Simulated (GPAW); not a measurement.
# SnS (Fm-3m) in GPAW: equation of state

Aim: energy against volume of SnS in PBE, for its equilibrium volume and stiffness.

Everything below comes from runs of GPAW 26.7.0. Logs are shortened: lines on timing, memory, paths and dates and some standing lists are left out, and cuts for length are marked. The log counts tension as positive stress, the text compression.

**1. The structure**

It takes space group Fm-3m (No. 225, cubic). The conventional cell has a = 5.800 Å, b = 5.800 Å, c = 5.800 Å, α = 90.00°, β = 90.00°, γ = 90.00°. Sn (site symmetry m-3m) is surrounded by 6 S at 2.90 Å. S (site symmetry m-3m) is surrounded by 6 Sn at 2.90 Å.

Measurements of this composition are mostly on another form, of space group No. 62.

**2. Equation of state, PBE**

The input, run.py:

```python
from ase.eos import EquationOfState
from ase.io import Trajectory, read
from ase.units import GPa
from gpaw import GPAW, PW

atoms = read('SnS.xyz')

traj = Trajectory('eos.traj', 'w')
volumes, energies = [], []
for x in [0.94, 0.96, 0.98, 1.0, 1.02, 1.04, 1.06]:
    a = atoms.copy()
    a.set_cell(atoms.cell * x**(1 / 3), scale_atoms=True)
    calc = GPAW(mode=PW(600),
                xc='PBE',
                kpts={'size': (8, 8, 8), 'gamma': True},
                occupations={'name': 'fermi-dirac', 'width': 0.05},
                nbands=19,
                convergence={'density': 1e-05, 'energy': 1e-05},
                maxiter=150,
                txt=f'eos-{x:.2f}.txt')
    a.calc = calc
    energies.append(a.get_potential_energy(force_consistent=True))
    volumes.append(a.get_volume())
    p = -a.get_stress()[:3].mean() / GPa
    calc.write(f'eos-{x:.2f}.gpw')
    traj.write(a)
    print(f'{x:.2f} {volumes[-1]:10.4f} A^3 {energies[-1]:14.6f} eV {p:9.3f} GPa', flush=True)

v0, e0, B = EquationOfState(volumes, energies, eos='birchmurnaghan').fit()
print(f'V0 = {v0:.4f} A^3, E0 = {e0:.6f} eV, B0 = {B / GPa:.2f} GPa')
```

The input, SnS.xyz:

```xyz
2
Lattice="0.0000000000 2.9000000000 2.9000000000 2.9000000000 0.0000000000 2.9000000000 2.9000000000 2.9000000000 0.0000000000" Properties=species:S:1:pos:R:3 pbc="T T T"
Sn     2.9000000000      2.9000000000      2.9000000000
S      0.0000000000      0.0000000000      0.0000000000
```

Potentials or basis: GPAW PAW data sets (gpaw-data 1.2.1), pw.

The run is started by

```bash
> OMP_NUM_THREADS=1 python run.py
```

Standard output:

```text
__  _  _
 | _ |_)|_||  |
 |__||  | ||/\| - 26.7.0

Input parameters:
  mode=PW(ecut=600.0),
  convergence={'density': 1e-05, 'energy': 1e-05},
  kpts=MonkhorstPack(size=(8, 8, 8), gamma=True),
  maxiter=150,
  nbands=19,
  occupations=Occupations(name='fermi-dirac', width=0.05),
  xc=XC(name='PBE')

Diagonalizing LCAO Hamiltonian
Converting LCAO to pw mode

                Sn

       S

Atoms  # Å, Bohr magnetons
|   | symbol |        x |        y |        z |    initial magnetic moments |
|---|--------|----------|----------|----------|-----------------------------|
| 0 |     Sn | 2.840800 | 2.840800 | 2.840800 | ( 0.0000,  0.0000,  0.0000) |
| 1 |      S | 0.000000 | 0.000000 | 0.000000 | ( 0.0000,  0.0000,  0.0000) |

Unit cell  # Å
| periodic |        x |        y |        z |  lengths |    angles |
|----------|----------|----------|----------|----------|-----------|
|      yes | 0.000000 | 2.840800 | 2.840800 | 4.017497 | 60.000000 |
|      yes | 2.840800 | 0.000000 | 2.840800 | 4.017497 | 60.000000 |
|      yes | 2.840800 | 2.840800 | 0.000000 | 4.017497 | 60.000000 |

Number of symmetries: 48
Symmetry operations  # r_c * U_cc + t_c -> r_c
|    | kind |            matrix            |
|----|------|------------------------------|
|  0 |  σ   |  1, 0, 0,  1, 0,-1,  1,-1, 0 |
|  1 |  C2  |  1, 0, 0,  1,-1, 0,  1, 0,-1 |
|  2 |  E   |  1, 0, 0,  0, 1, 0,  0, 0, 1 |
|  3 |  σ   |  1, 0, 0,  0, 0, 1,  0, 1, 0 |
|  4 |  C4  |  1, 0,-1,  1, 0, 0,  1,-1, 0 |
|  5 |  S6  |  1, 0,-1,  1,-1, 0,  1, 0, 0 |
|  6 |  σ   |  1, 0,-1,  0, 1,-1,  0, 0,-1 |
|  7 |  C3  |  1, 0,-1,  0, 0,-1,  0, 1,-1 |
|  8 |  S6  |  1,-1, 0,  1, 0, 0,  1, 0,-1 |
|  9 |  C4  |  1,-1, 0,  1, 0,-1,  1, 0, 0 |
| 10 |  C3  |  1,-1, 0,  0,-1, 1,  0,-1, 0 |
| 11 |  σ   |  1,-1, 0,  0,-1, 0,  0,-1, 1 |
| 12 |  σ   |  0, 1, 0,  1, 0, 0,  0, 0, 1 |
| 13 |  C4  |  0, 1, 0,  0, 1,-1, -1, 1, 0 |
| 14 |  C3  |  0, 1, 0,  0, 0, 1,  1, 0, 0 |
| 15 |  S6  |  0, 1, 0, -1, 1, 0,  0, 1,-1 |
| 16 |  C2  |  0, 1,-1,  1, 0,-1,  0, 0,-1 |
| 17 |  σ   |  0, 1,-1,  0, 1, 0, -1, 1, 0 |
| 18 |  S4  |  0, 1,-1,  0, 0,-1,  1, 0,-1 |
| 19 |  C4  |  0, 1,-1, -1, 1, 0,  0, 1, 0 |
| 20 |  C3  |  0, 0, 1,  1, 0, 0,  0, 1, 0 |
| 21 |  σ   |  0, 0, 1,  0, 1, 0,  1, 0, 0 |
| 22 |  S6  |  0, 0, 1,  0,-1, 1, -1, 0, 1 |
| 23 |  C4  |  0, 0, 1, -1, 0, 1,  0,-1, 1 |
| 24 |  S4  |  0, 0,-1,  1, 0,-1,  0, 1,-1 |
| 25 |  C3  |  0, 0,-1,  0, 1,-1,  1, 0,-1 |
| 26 |  C2  |  0, 0,-1,  0,-1, 0, -1, 0, 0 |
| 27 |  S6  |  0, 0,-1, -1, 0, 0,  0,-1, 0 |
| 28 |  S4  |  0,-1, 1,  1,-1, 0,  0,-1, 0 |
| 29 |  C4  |  0,-1, 1,  0, 0, 1, -1, 0, 1 |
| 30 |  C2  |  0,-1, 1,  0,-1, 0,  1,-1, 0 |
| 31 |  σ   |  0,-1, 1, -1, 0, 1,  0, 0, 1 |
| 32 |  C3  |  0,-1, 0,  1,-1, 0,  0,-1, 1 |
| 33 |  S6  |  0,-1, 0,  0, 0,-1, -1, 0, 0 |
| 34 |  S4  |  0,-1, 0,  0,-1, 1,  1,-1, 0 |
| 35 |  C2  |  0,-1, 0, -1, 0, 0,  0, 0,-1 |
| 36 |  C2  | -1, 1, 0,  0, 1, 0,  0, 1,-1 |
| 37 |  S6  | -1, 1, 0,  0, 1,-1,  0, 1, 0 |
| 38 |  S4  | -1, 1, 0, -1, 0, 1, -1, 0, 0 |
| 39 |  C3  | -1, 1, 0, -1, 0, 0, -1, 0, 1 |
| 40 |  S6  | -1, 0, 1,  0, 0, 1,  0,-1, 1 |
| 41 |  C2  | -1, 0, 1,  0,-1, 1,  0, 0, 1 |
| 42 |  C3  | -1, 0, 1, -1, 1, 0, -1, 0, 0 |
| 43 |  S4  | -1, 0, 1, -1, 0, 0, -1, 1, 0 |
| 44 |  C2  | -1, 0, 0,  0, 0,-1,  0,-1, 0 |
| 45 |  i   | -1, 0, 0,  0,-1, 0,  0, 0,-1 |
| 46 |  σ   | -1, 0, 0, -1, 1, 0, -1, 0, 1 |
| 47 |  C2  | -1, 0, 0, -1, 0, 1, -1, 1, 0 |

BZ-sampling:
  Number of BZ points: 512
  Number of IBZ points: 29

  Monkhorst-Pack size: [8, 8, 8]
  Monkhorst-Pack shift: [0.0625, 0.0625, 0.0625]

K-points  # in reciprocal-cell coordinates
|     |                                coordinates |     weight |
|-----|--------------------------------------------|------------|
|   0 | (  0.00000000,   0.00000000,   0.00000000) | 0.00195312 |
|   1 | (  0.12500000,   0.12500000,   0.00000000) | 0.01171875 |
|   2 | (  0.12500000,   0.12500000,   0.12500000) | 0.01562500 |
|   3 | (  0.25000000,   0.12500000,   0.12500000) | 0.02343750 |
|   4 | (  0.25000000,   0.25000000,   0.00000000) | 0.01171875 |
|   5 | (  0.25000000,   0.25000000,   0.12500000) | 0.04687500 |
|   6 | (  0.25000000,   0.25000000,   0.25000000) | 0.01562500 |
|   7 | (  0.37500000,   0.25000000,  -0.37500000) | 0.04687500 |
|   8 | (  0.37500000,   0.25000000,   0.12500000) | 0.04687500 |
|   9 | (  0.37500000,   0.25000000,   0.25000000) | 0.04687500 |
| ... |                                            |            |
|  28 | (  0.50000000,   0.50000000,   0.50000000) | 0.00781250 |

Plane wave coefficients: 1543
Cutoff: 600.0 eV

Spin-components: 1 (collinear spins)
Bands:           19
Projectors:      11
Spin-degeneracy: 2
Datatype:        complex128

Density:
  Valence electrons: 20.0
  Components: 1
  Grid points: [24 24 24]
  Charge: 0.0  # |e|

Potential:
  Grid points: [24 24 24]

species:
  Sn:
    name:    Tin
    Z:       50.0
    valence: 14
    core:    36
    charge:  0.0  # [|e|]
    compensation charges:
      type: gauss
      rc: 0.38  # [Å]
      lmax: 2
    cutoffs:
      filter: 2.23  # [Å]
      core: 2.35  # [Å]
    projectors
    | kind |    occ | energy [eV] | rcut [Å] |
    |------|--------|-------------|----------|
    |   5s |  2.000 |     -10.538 |    1.201 |
    |   5p |  2.000 |      -3.696 |    1.270 |
    |   4d | 10.000 |     -25.845 |    1.185 |
    |    s |        |      16.674 |    1.201 |
    |    p |        |      23.515 |    1.270 |
    |    d |        |       1.367 |    1.185 |

    Using partial waves for Sn as LCAO basis

  S:
    name:    Sulfur
    Z:       16.0
    valence: 6
    core:    10
    charge:  0.0  # [|e|]
    compensation charges:
      type: gauss
      rc: 0.24  # [Å]
      lmax: 2
    cutoffs:
      filter: 1.77  # [Å]
      core: 1.66  # [Å]
    projectors
    | kind |    occ | energy [eV] | rcut [Å] |
    |------|--------|-------------|----------|
    |   3s |  2.000 |     -17.254 |    0.974 |
    |   3p |  4.000 |      -7.008 |    0.979 |
    |    s |        |       9.957 |    0.974 |
    |    p |        |      20.203 |    0.979 |
    |    d |        |       0.000 |    0.900 |

    Using partial waves for S as LCAO basis

Reference energy: -178868.313205  # eV

eigensolver:
  PPCG
  Converge bands: occupied
  niter=2

density mixing:
  MSR1-Mixer
  Pratt-step length: 0.05
  Maximum mixing coefficient: 0.75
  Old densities: 10
  SVD Regularization: 0.005
  Good broyden scale: 1.0
  Trust region scale: 1.0
  Backstep threshold: 4.0
  History deletion threshold: 6.0
  Fourier metric: weight=20.0, sigma=0.015

occupation numbers:
  Fermi-Dirac:
    width: 0.0500  # eV

poisson solver:
  ecut: 4800.0  # eV

xc functional:
  name: PBE with 2 nearest neighbor stencil

convergence criteria:
- Maximum integral of absolute [dens]ity change: 1e-05 electrons / valence electron
- Maximum [total energy] change in last 3 cyles: 1e-05 eV / valence electron
- Maximum integral of absolute [eigenst]ate change: 4e-08 eV^2 / valence electron
maximum number of iterations: 150

SCF iterations
|iter     | |      energy | eigst |  dens |
|---------|-|-------------|-------|-------|
|iter:   1| |   -9.151217 | -0.06 |       |
|iter:   2| |   -9.094400 | -2.16 | -1.26 |
|iter:   3| |   -8.908735 | -2.05 | -1.31 |
|iter:   4| |   -8.910805 | -4.01 | -1.91 |
|iter:   5| |   -8.911613 | -4.46 | -2.28 |
|iter:   6| |   -8.911625 | -6.07 | -3.32 |
|iter:   7| |   -8.911627c| -6.99 | -3.77 |
|iter:   8| |   -8.911627c| -7.46c| -4.72 |
|iter:   9| |   -8.911627c| -8.12c| -5.38c|

Converged in 9 steps
Energy contributions relative to reference atoms: (reference = -178868.313205)

Energy contributions:
  Kinetic:          16.018949
  Coulomb:         -15.534616
  Zero:              0.086459
  External:          0.000000
  Xc:               -9.482402
  Entropy:          -0.000036
  Spinorbit:         0.000000
  ----------------------------
  Free energy:      -8.911645
  Extrapolated:     -8.911627

dipole moment: (-18.260005, -18.260005, -18.260005)  # |e|*Ang

Fermi level: 7.387
Eigenvalues  # (at kpt = [0.000, 0.000, 0.000])
| band index |      eig [eV] | occ [0-2] |
|------------|---------------|-----------|
|          0 |       -14.508 |     2.000 |
|        ... |               |           |
|          2 |       -14.508 |     2.000 |
|          3 |       -14.505 |     2.000 |
|          4 |       -14.505 |     2.000 |
|          5 |        -7.388 |     2.000 |
|          6 |         2.537 |     2.000 |
|          7 |         4.296 |     2.000 |
|          8 |         4.296 |     2.000 |
|          9 |         4.296 |     2.000 |
|         10 |        12.215 |     0.000 |
|         11 |        12.215 |     0.000 |
|         12 |        12.215 |     0.000 |
|         13 |        12.935 |     0.000 |
|         14 |        12.935 |     0.000 |
|         15 |        12.935 |     0.000 |
|         16 |        15.248 |     0.000 |
|         17 |        15.248 |     0.000 |
|         18 |        15.761 |     0.000 |

Gap: 0.707 eV
Transition (v -> c):
  (s=0, k=28, n=9, [0.50, 0.50, 0.50]) -> (s=0, k=23, n=10, [0.50, 0.38, 0.38])
Direct/indirect transitions are different
Direct gap: 0.840 eV
Transition at: (s=0, k=23, n=9, [0.50, 0.38, 0.38])

Stress tensor  # eV/Ang^3
|         x |         y |         z |
|-----------|-----------|-----------|
| -0.032351 |  0.000000 |  0.000000 |
|  0.000000 | -0.032351 |  0.000000 |
|  0.000000 |  0.000000 | -0.032351 |

# Writing to eos-0.94.gpw (mode='')
```

Wall time 2 min (1 thread of Arm Neoverse V1, shared host); peak memory 0.26 GiB.

Results:

| Item | Value |
| --- | --- |
| Equilibrium volume | 24.89 Å³/atom |
| Bulk modulus | 54 GPa |
| Pressure derivative of the bulk modulus | 4.0 |

Energy against volume, from the lowest point:
```tsv
volume (Å³/atom)	energy (meV/atom)
22.926	29.92
23.413	16.30
23.901	7.05
24.389	1.73
24.877	0.00
25.365	1.50
25.852	5.93
```
